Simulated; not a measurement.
## KFeS2: single run

The command:

```bash
dft run input.yaml --threads 1 --pin off --max-ram 2560MiB --backend cpu --events-out ev --progress --plain --runs-dir out
```

The input file (plane waves):

```yaml
crystal:
  lattice:
    - [3.5160585, 5.60378078, 0.0]
    - [3.5160585, -5.60378078, 0.0]
    - [2.13244846, 0.0, -4.95148889]
  atoms:
    - { symbol: Fe, position: [0.999, 0.001, 0.75], spin: 2.0 }
    - { symbol: Fe, position: [0.001, 0.999, 0.25] }
    - { symbol: K, position: [0.35, 0.65, 0.75] }
    - { symbol: K, position: [0.65, 0.35, 0.25] }
    - { symbol: S, position: [0.313, 0.083, 0.878] }
    - { symbol: S, position: [0.917, 0.687, 0.622] }
    - { symbol: S, position: [0.687, 0.917, 0.122] }
    - { symbol: S, position: [0.083, 0.313, 0.378] }
  symmetry: { tolerance: 0.0003 }
kpoints:
  mp_grid: { grid: [3, 3, 4], shift: [0, 0, 0] }
scf:
  occupations: { method: methfessel_paxton, width: 0.1584 }
  max_iter: 80
hamiltonian:
  pseudopotentials: { kind: paw }
  xc: r2scan
basis:
  ecutwfc: 500
output:
  forces: true
  stress: true
  eigenvalues: true
```

Origin of the cell: a database entry, scaled a little.

Output:

```
Error: inconsistent input (magnetization.spin_polarized): false but per-atom `spin:`, `per_species`, `initial_magnetization`, `magnetic_field`, or `spin_locking` is set
```

**Question.** Why did it fail?

**Answer.** It holds a moment without spin polarisation: `magnetization` left out; `crystal.atoms[0].spin` typed as 2.0. The input was rejected before any iteration.

Timing: the run behind this (8 atoms in its input) lasted 0.01 s of wall time on one thread (processor not recorded). The program was a development build.
